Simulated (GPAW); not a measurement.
# CoO (R-3m) in GPAW: equation of state

How stiff is CoO in PBE, and what volume does it want? The cell is scaled to several volumes.

Everything below comes from runs of GPAW 26.7.0. Logs are shortened: lines on timing, memory, paths and dates and some standing lists are left out, and cuts for length are marked. The log counts tension as positive stress, the text compression.

## Step 1: The crystal as given

Symmetry: R-3m, No. 166, trigonal system. The conventional cell has a = 3.011 Å, b = 3.011 Å, c = 7.320 Å, α = 90.00°, β = 90.00°, γ = 120.00°. Co (site symmetry -3m) is surrounded by 6 O at 2.12 Å. O (site symmetry -3m) has 6 Co at 2.12 Å as nearest neighbours.

The cell is a database's computed one.

## Step 2: Equation of state, PBE, collinear spin, ferromagnetic start

Contents of run.py:

```python
from ase.eos import EquationOfState
from ase.io import Trajectory, read
from ase.units import GPa
from gpaw import GPAW, PW

atoms = read('POSCAR')
atoms.set_initial_magnetic_moments([2.0, 0.0])

traj = Trajectory('eos.traj', 'w')
volumes, energies = [], []
for x in [0.94, 0.96, 0.98, 1.0, 1.02, 1.04, 1.06]:
    a = atoms.copy()
    a.set_cell(atoms.cell * x**(1 / 3), scale_atoms=True)
    calc = GPAW(mode=PW(800),
                xc='PBE',
                kpts={'size': (11, 11, 11), 'gamma': True},
                occupations={'name': 'fermi-dirac', 'width': 0.05},
                nbands=17,
                convergence={'density': 1e-05, 'energy': 1e-05},
                maxiter=150,
                txt=f'eos-{x:.2f}.txt')
    a.calc = calc
    energies.append(a.get_potential_energy(force_consistent=True))
    volumes.append(a.get_volume())
    p = -a.get_stress()[:3].mean() / GPa
    calc.write(f'eos-{x:.2f}.gpw')
    traj.write(a)
    print(f'{x:.2f} {volumes[-1]:10.4f} A^3 {energies[-1]:14.6f} eV {p:9.3f} GPa', flush=True)

v0, e0, B = EquationOfState(volumes, energies, eos='birchmurnaghan').fit()
print(f'V0 = {v0:.4f} A^3, E0 = {e0:.6f} eV, B0 = {B / GPa:.2f} GPa')
```

Contents of POSCAR:

```
CoO
1.0
    1.5054695445      0.8691832468      2.4399269062
   -1.5054695445      0.8691832468      2.4399269062
    0.0000000000     -1.7383664936      2.4399269062
Co O
1 1
Direct
    0.0000000000      0.0000000000      0.0000000000
    0.5000000000      0.5000000000      0.5000000000
```

Potentials or basis: GPAW PAW data sets (gpaw-data 1.2.1), pw.

Run with:

```
OMP_NUM_THREADS=1 python run.py
```

Output:

```text
__  _  _
 | _ |_)|_||  |
 |__||  | ||/\| - 26.7.0

Input parameters:
  mode=PW(ecut=800.0),
  convergence={'density': 1e-05, 'energy': 1e-05},
  kpts=MonkhorstPack(size=(11, 11, 11), gamma=True),
  maxiter=150,
  nbands=17,
  occupations=Occupations(name='fermi-dirac', width=0.05),
  xc=XC(name='PBE')

Diagonalizing LCAO Hamiltonian
Converting LCAO to pw mode

       O

       Co

Atoms  # Å, Bohr magnetons
|   | symbol |         x |        y |        z |    initial magnetic moments |
|---|--------|-----------|----------|----------|-----------------------------|
| 0 |     Co |  0.000000 | 0.000000 | 0.000000 | ( 0.0000,  0.0000,  2.0000) |
| 1 |      O | -0.000000 | 0.000000 | 3.610426 | ( 0.0000,  0.0000,  0.0000) |

Unit cell  # Å
| periodic |         x |         y |        z |  lengths |    angles |
|----------|-----------|-----------|----------|----------|-----------|
|      yes |  1.485123 |  0.857436 | 2.406951 | 2.955368 | 60.333340 |
|      yes | -1.485123 |  0.857436 | 2.406951 | 2.955368 | 60.333340 |
|      yes |  0.000000 | -1.714872 | 2.406951 | 2.955368 | 60.333340 |

Number of symmetries: 12
Symmetry operations  # r_c * U_cc + t_c -> r_c
|    | kind |            matrix            |
|----|------|------------------------------|
|  0 |  E   |  1, 0, 0,  0, 1, 0,  0, 0, 1 |
|  1 |  σ   |  1, 0, 0,  0, 0, 1,  0, 1, 0 |
|  2 |  σ   |  0, 1, 0,  1, 0, 0,  0, 0, 1 |
|  3 |  C3  |  0, 1, 0,  0, 0, 1,  1, 0, 0 |
|  4 |  C3  |  0, 0, 1,  1, 0, 0,  0, 1, 0 |
|  5 |  σ   |  0, 0, 1,  0, 1, 0,  1, 0, 0 |
|  6 |  C2  |  0, 0,-1,  0,-1, 0, -1, 0, 0 |
|  7 |  S6  |  0, 0,-1, -1, 0, 0,  0,-1, 0 |
|  8 |  S6  |  0,-1, 0,  0, 0,-1, -1, 0, 0 |
|  9 |  C2  |  0,-1, 0, -1, 0, 0,  0, 0,-1 |
| 10 |  C2  | -1, 0, 0,  0, 0,-1,  0,-1, 0 |
| 11 |  i   | -1, 0, 0,  0,-1, 0,  0, 0,-1 |

BZ-sampling:
  Number of BZ points: 1331
  Number of IBZ points: 146

  Monkhorst-Pack size: [11, 11, 11]
  Monkhorst-Pack shift: [0, 0, 0]

K-points  # in reciprocal-cell coordinates
|     |                                coordinates |     weight |
|-----|--------------------------------------------|------------|
|   0 | (  0.00000000,   0.00000000,   0.00000000) | 0.00075131 |
|   1 | (  0.09090909,   0.00000000,  -0.09090909) | 0.00450789 |
|   2 | (  0.09090909,   0.00000000,   0.00000000) | 0.00450789 |
|   3 | (  0.09090909,   0.09090909,  -0.09090909) | 0.00450789 |
|   4 | (  0.09090909,   0.09090909,   0.00000000) | 0.00450789 |
|   5 | (  0.09090909,   0.09090909,   0.09090909) | 0.00150263 |
|   6 | (  0.18181818,  -0.09090909,  -0.09090909) | 0.00450789 |
|   7 | (  0.18181818,   0.00000000,  -0.18181818) | 0.00450789 |
|   8 | (  0.18181818,   0.00000000,  -0.09090909) | 0.00901578 |
|   9 | (  0.18181818,   0.00000000,   0.00000000) | 0.00450789 |
| ... |                                            |            |
| 145 | (  0.45454545,   0.45454545,   0.45454545) | 0.00150263 |

Plane wave coefficients: 958
Cutoff: 800.0 eV

Spin-components: 2 (collinear spins)
Bands:           17
Projectors:      11
Spin-degeneracy: 1
Datatype:        complex128

Density:
  Valence electrons: 15.0
  Components: 2
  Grid points: [20 20 20]
  Charge: 0.0  # |e|

Potential:
  Grid points: [20 20 20]

species:
  Co:
    name:    Cobalt
    Z:       27.0
    valence: 9
    core:    18
    charge:  0.0  # [|e|]
    compensation charges:
      type: gauss
      rc: 0.32  # [Å]
      lmax: 2
    cutoffs:
      filter: 1.87  # [Å]
      core: 2.55  # [Å]
    projectors
    | kind |    occ | energy [eV] | rcut [Å] |
    |------|--------|-------------|----------|
    |   4s |  2.000 |      -5.469 |    1.005 |
    |   4p |  0.000 |      -1.277 |    1.058 |
    |   3d |  7.000 |      -8.205 |    1.005 |
    |    s |        |      21.742 |    1.005 |
    |    p |        |      25.934 |    1.058 |
    |    d |        |      19.007 |    1.005 |

    Using partial waves for Co as LCAO basis

  O:
    name:    Oxygen
    Z:       8.0
    valence: 6
    core:    2
    charge:  0.0  # [|e|]
    compensation charges:
      type: gauss
      rc: 0.21  # [Å]
      lmax: 2
    cutoffs:
      filter: 1.17  # [Å]
      core: 0.83  # [Å]
    projectors
    | kind |    occ | energy [eV] | rcut [Å] |
    |------|--------|-------------|----------|
    |   2s |  2.000 |     -23.961 |    0.688 |
    |   2p |  4.000 |      -9.029 |    0.598 |
    |    s |        |       3.251 |    0.688 |
    |    p |        |      18.182 |    0.598 |
    |    d |        |       0.000 |    0.619 |

    Using partial waves for O as LCAO basis

Reference energy: -39943.562207  # eV

eigensolver:
  PPCG
  Converge bands: occupied
  niter=2

density mixing:
  MSR1-Mixer
  Pratt-step length: 0.05
  Maximum mixing coefficient: 0.75
  Old densities: 10
  SVD Regularization: 0.005
  Good broyden scale: 1.0
  Trust region scale: 1.0
  Backstep threshold: 4.0
  History deletion threshold: 6.0
  Fourier metric: weight=20.0, sigma=0.015

occupation numbers:
  Fermi-Dirac:
    width: 0.0500  # eV

poisson solver:
  ecut: 6400.0  # eV

xc functional:
  name: PBE with 2 nearest neighbor stencil

convergence criteria:
- Maximum integral of absolute [dens]ity change: 1e-05 electrons / valence electron
- Maximum [total energy] change in last 3 cyles: 1e-05 eV / valence electron
- Maximum integral of absolute [eigenst]ate change: 4e-08 eV^2 / valence electron
maximum number of iterations: 150

SCF iterations
|iter     | |      energy | eigst |  dens |  magmom |
|---------|-|-------------|-------|-------|---------|
|iter:   1| |  -14.729495 | +0.01 |       |  +2.0015|
|iter:   2| |  -14.582000 | -2.12 | -0.86 |  +2.0309|
|iter:   3| |  -14.323172 | -2.00 | -0.92 |  +2.1439|
|iter:   4| |  -14.376378 | -2.75 | -1.32 |  +2.2228|
|iter:   5| |  -14.421032 | -2.85 | -1.58 |  +2.3461|
|iter:   6| |  -14.438262 | -3.18 | -1.90 |  +2.4725|
|iter:   7| |  -14.433255 | -2.98 | -1.68 |  +2.6664|
|iter:   8| |  -14.443835 | -3.53 | -1.92 |  +2.7922|
|iter:   9| |  -14.444279 | -4.83 | -2.61 |  +2.8089|
|iter:  10| |  -14.444278 | -5.22 | -2.99 |  +2.7949|
|iter:  11| |  -14.444370c| -5.72 | -3.24 |  +2.8091|
|iter:  12| |  -14.444344c| -6.71 | -3.66 |  +2.8037|
|iter:  13| |  -14.444354c| -7.19 | -4.06 |  +2.8056|
|iter:  14| |  -14.444352c| -7.62c| -4.47 |  +2.8051|
|iter:  15| |  -14.444353c| -8.08c| -4.91 |  +2.8051|
|iter:  16| |  -14.444353c| -8.35c| -5.24c|  +2.8050|

Converged in 16 steps
Energy contributions relative to reference atoms: (reference = -39943.562207)

Energy contributions:
  Kinetic:          31.167710
  Coulomb:         -26.997821
  Zero:              0.109839
  External:          0.000000
  Xc:              -18.707626
  Entropy:          -0.032912
  Spinorbit:         0.000000
  ----------------------------
  Free energy:     -14.460809
  Extrapolated:    -14.444353

dipole moment: (0.000000, -0.000000, -19.213916)  # |e|*Ang

Total magnetic moment: (0.000000, 0.000000, 2.805049)

Local magnetic moments
|        x |        y |        z |
|----------|----------|----------|
| 0.000000 | 0.000000 | 2.438494 |  # Co   0
| 0.000000 | 0.000000 | 0.215272 |  # O    1

Fermi level: 9.540
Eigenvalues  # (at kpt = [0.000, 0.000, 0.000])
| band index |      eig [eV] | occ [0-1] |      eig [eV] | occ [0-1] |
|------------|---------------|-----------|---------------|-----------|
|          0 |       -11.229 |     1.000 |       -10.776 |     1.000 |
|          1 |         6.072 |     1.000 |         6.578 |     1.000 |
|          2 |         6.072 |     1.000 |         6.578 |     1.000 |
|          3 |         6.122 |     1.000 |         6.633 |     1.000 |
|          4 |         6.261 |     1.000 |         8.298 |     1.000 |
|          5 |         6.261 |     1.000 |         8.299 |     1.000 |
|          6 |         6.396 |     1.000 |         8.325 |     1.000 |
|          7 |         6.396 |     1.000 |         9.525 |     0.575 |
|          8 |         6.445 |     1.000 |         9.526 |     0.571 |
|          9 |        10.657 |     0.000 |        11.178 |     0.000 |
|         10 |        26.463 |     0.000 |        26.348 |     0.000 |
|         11 |        27.820 |     0.000 |        28.349 |     0.000 |
|         12 |        27.820 |     0.000 |        28.351 |     0.000 |
|         13 |        28.034 |     0.000 |        28.550 |     0.000 |
|         14 |        31.648 |     0.000 |        32.631 |     0.000 |
|         15 |        31.648 |     0.000 |        32.632 |     0.000 |
|         16 |        31.798 |     0.000 |        32.787 |     0.000 |

No gap
No difference between direct/indirect transitions

Stress tensor  # eV/Ang^3
|         x |         y |         z |
|-----------|-----------|-----------|
| -0.052678 |  0.000000 |  0.000000 |
|  0.000000 | -0.052678 | -0.000000 |
|  0.000000 | -0.000000 | -0.048550 |

# Writing to eos-0.96.gpw (mode='')
```

Run time: 24 min. Hardware: 1 thread of Arm Neoverse N1, shared host; peak memory 0.41 GiB.

What came out:

* Equilibrium volume: 9.63 Å³/atom
* Bulk modulus at fixed shape and positions: 173 GPa
* Pressure derivative of the bulk modulus: 3.2

Energy against volume, from the lowest point:
| volume (Å³/atom) | energy (meV/atom) |
| --- | --- |
| 9.003 | 23.98 |
| 9.195 | 11.12 |
| 9.387 | 3.26 |
| 9.578 | 0.00 |
| 9.770 | 0.92 |
| 9.961 | 5.72 |
| 10.153 | 14.11 |

Caveat: the cell was scaled at fixed shape and fractional positions, which overstates the stiffness of a crystal with free parameters, most of all of layers and chains.
